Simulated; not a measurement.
Computed properties of Ac

```xyz
1
Lattice="0.0000 2.6555 2.6555 2.6555 0.0000 2.6555 2.6555 2.6555 0.0000" Properties=species:S:1:pos:R:3 pbc="T T T"
Ac    0.0000    0.0000    0.0000
```

The geometry is COD entry 9008458, unchecked; take it as a test cell.

Spin–orbit coupling is left out, though it moves levels of the heavy atoms by tenths of an eV or more.

Computed with an electronic-structure code, DFT, PBE, all-electron LAPW, scalar-relativistic.

The runs use a Γ-centred 11×11×11 k mesh, Fermi–Dirac smearing of 0.05 eV, basis error target 1 meV/atom, no spin polarisation.

```
Pressure at this cell                             : 6.42 GPa
Band gap                                          : none: with an odd electron count and no spin polarisation the bands can't all be full, a metal in this set-up (spin order or a larger cell could open a gap)
Density of states at the Fermi level (0.2 eV bin) : 2.09 states/eV per cell
Volume per atom                                   : 37.45 Å³
```

Time and hardware: the run behind this took 7.9 s of wall time on one thread (processor not recorded). The program was a development build.
